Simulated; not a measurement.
# AgAu: band structure with PBEsol

AgAu:

```xyz
2
Lattice="2.9352 0.0000 0.0000 -1.4676 2.5419 0.0000 0.0000 0.0000 4.6969" Properties=species:S:1:pos:R:3 pbc="T T T"
Au    1.4676    0.8473    0.0000
Ag    0.0000    0.0000    2.3485
```

The cell comes from a database or a generator and needn't be the stable form of this composition.

```yaml
Program: an electronic-structure code
Task: band structure
Functional: PBEsol
Potentials_or_basis: all-electron LAPW, scalar-relativistic
Cutoff: 242 eV (chosen from the basis error)
Basis_error_allowed: 0.001 eV/atom
k_mesh: 8 × 8 × 4
Occupations: fermi-dirac, width 0.05 eV
Spin: no spin polarisation
```

The pressure is -4.7 GPa. The band gap along the path is none (metal or under the smearing width).

Stress tensor (GPa, compression positive):
```
-4.74  0.00  0.00
 0.00 -4.74  0.00
 0.00  0.00 -4.61
```

Levels at the corners of the path, in eV from the Fermi level:
```tsv
point	band 27	band 28	band 29	band 30	band 31	band 32	band 33	band 34	band 35	band 36
Γ	-3.98	-3.79	-3.79	-2.34	-2.34	-0.36	3.64	14.79	17.12	17.29
M	-3.52	-2.73	-2.13	-1.70	0.18	1.45	6.48	7.29	8.61	10.06
K	-3.52	-2.66	-2.51	-2.40	1.89	3.30	3.35	9.41	9.73	9.87
Γ	-3.98	-3.79	-3.79	-2.34	-2.34	-0.36	3.64	14.79	17.12	17.29
A	-4.36	-4.35	-3.04	-3.04	-2.53	-2.53	11.20	11.89	14.81	15.60
L	-2.77	-2.67	-2.36	-1.70	0.58	0.78	3.44	5.00	12.97	13.64
H	-3.63	-3.54	-2.58	-2.23	3.71	3.89	4.57	5.96	6.06	6.29
A	-4.36	-4.35	-3.04	-3.04	-2.53	-2.53	11.20	11.89	14.81	15.60
```

Wall time 63 s on 1 thread of Intel(R) Xeon(R) Processor @ 2.50GHz (Skylake/Cascade Lake), with other jobs on the host, peak memory 0.35 GiB.

Caveat: the k mesh is thin for a metal, which can move the energy by tens of meV per atom; spin-orbit coupling is left out, which moves the levels of the heavy elements.
